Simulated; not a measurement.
**Ge: frozen-core PAW against all-electron methods**

```xyz
2
Lattice="-2.5745 2.5745 1.3974 2.5745 -2.5745 1.3974 2.5745 2.5745 -1.3974" Properties=species:S:1:pos:R:3 pbc="T T T"
Ge    2.5745    0.0000    0.6987
Ge    0.0000    0.0000    1.3974
```

Atom numbers follow the list: Ge1, Ge2.

Structure from Materials Project entry mp-78 (possibly hypothetical), not relaxed further.

Methods: DFT, r2SCAN, PAW with the program's default frozen-core files, scalar-relativistic; DFT, r2SCAN, all-electron PAW with datasets made for the crystal, scalar-relativistic; DFT, r2SCAN, all-electron LAPW, scalar-relativistic.

For PAW: a Γ-centred 16×16×16 k mesh, Fermi–Dirac smearing of 0.05 eV, cutoff 500 eV, no spin polarisation; the PAW files were made with PBE, and the program remakes their frozen cores for this functional. The crystal-made all-electron datasets (AE datasets) take a cutoff of 260 eV at this cell. LAPW targets a basis error of 0.5 meV/atom. The runs share mesh, smearing and spin set-up. Plane-wave (PAW) pressures include the program's estimate of the Pulay term.

Stress and pressure are positive in compression.

In a metal, gradients converge slowly with the k mesh: the values move by tens of per cent from one mesh to another, at times in sign, so only the comparison on one mesh counts.

Levels count from the Fermi level.

```json
{"quantity": "pressure (GPa)", "PAW": "0.57", "AE datasets": "0.51", "LAPW": "0.51"}
{"quantity": "stress xx (GPa)", "PAW": "0.29", "AE datasets": "0.22", "LAPW": "0.22"}
{"quantity": "stress zz (GPa)", "PAW": "1.14", "AE datasets": "1.09", "LAPW": "1.10"}
{"quantity": "highest filled level at X (eV)", "PAW": "-11.072", "AE datasets": "-11.069", "LAPW": "-11.069"}
{"quantity": "lowest empty level at X (eV)", "PAW": "0.552", "AE datasets": "0.550", "LAPW": "0.550"}
{"quantity": "highest filled level at M (eV)", "PAW": "-6.183", "AE datasets": "-6.184", "LAPW": "-6.184"}
{"quantity": "lowest empty level at M (eV)", "PAW": "6.517", "AE datasets": "6.516", "LAPW": "6.516"}
{"quantity": "field gradient Vzz at Ge1 (10²¹ V/m²)", "PAW": "2.82", "AE datasets": "2.89", "LAPW": "–"}
```

PAW's pressure differs from the LAPW value by +0.06 GPa. Datasets made for the crystal and LAPW share parts of one code, so their agreement isn't an independent check.

Run times: 3 timed runs behind this (inputs of 2 atoms) needed 45 to 87 s of wall time each, on one thread (processor not recorded). Launch command: `dft run input.yaml --threads 1 --pin off --max-ram 2048MiB --backend cpu --events-out ev --progress --plain --runs-dir out`. The program was a development build.
